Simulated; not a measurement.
The system is Sr2H3I.

```
CELL_PARAMETERS angstrom
4.24273 0.00000 0.00000
-2.12136 3.67431 0.00000
0.00000 0.00000 7.68275
ATOMIC_POSITIONS crystal
I 0.00000 0.00000 0.00000
Sr 0.33333 0.66667 0.32134
Sr 0.66667 0.33333 0.67866
H 0.33333 0.66667 0.64275
H 0.66667 0.33333 0.35725
H 0.00000 0.00000 0.50000
```

The cell comes from a database or a generator and needn't be the stable form of this composition.

| Item | Value |
| --- | --- |
| Program | unnamed code |
| Task | single point |
| Functional | PBE |
| Potentials or basis | built-in PAW |
| Cutoff | 420 eV (not typed: the program's choice for these potentials) |
| k mesh | 7 × 7 × 4 |
| Occupations | fermi-dirac, width 0.05 eV |
| Spin | no spin polarisation |

On this cell: pressure 0.1 GPa; largest force 0.023 eV/Å; band gap on the k mesh 2.16 eV, indirect (least direct gap 2.70 eV).

The same run follows on a disturbed copy (atoms moved at random, drawn with an rms of 0.05 Å):

```
I Sr H
1.0
     4.24273    0.00000    0.00000
    -2.12136    3.67431    0.00000
     0.00000    0.00000    7.68275
I Sr H
1 2 3
Direct
  0.00396 0.99369 0.99808
  0.32473 0.66231 0.32277
  0.66898 0.34127 0.68032
  0.32437 0.67671 0.64565
  0.66417 0.34333 0.35811
  0.99991 0.00634 0.49567
```

Q: What changes?

A: The energy moves by +2.0 meV/atom; pressure 0.2 GPa; largest force 0.149 eV/Å; band gap on the k mesh 2.15 eV, indirect (least direct gap 2.71 eV).

Forces on the atoms (eV/Å):
```
I   -0.065  0.050  0.061
Sr   0.023  0.114 -0.011
Sr  -0.087 -0.047 -0.069
H    0.139 -0.034 -0.041
H    0.029 -0.101  0.009
H   -0.040  0.018  0.050
```

Stress tensor (GPa, compression positive):
```
 0.29  0.10 -0.02
 0.10 -0.01 -0.05
-0.02 -0.05  0.21
```

Caveats: odd divisions of the mesh miss points on the zone boundary, where band edges often lie, so the gap on the mesh can be too wide; spin-orbit coupling is left out, which moves the levels of the heavy elements.

A k mesh can miss the band edges.

Timing: of two timed runs behind this (PBE single point; inputs of 6 atoms), the shorter needed 2.8 s of wall time and the longer 16 s, on 2 threads of Arm Neoverse V1. Launch command: `dft run input.yaml --threads 2 --pin off --max-ram 5120MiB --backend cpu --events-out ev --progress --plain --runs-dir out`. The hosts were shared with other jobs. The program was a development build.
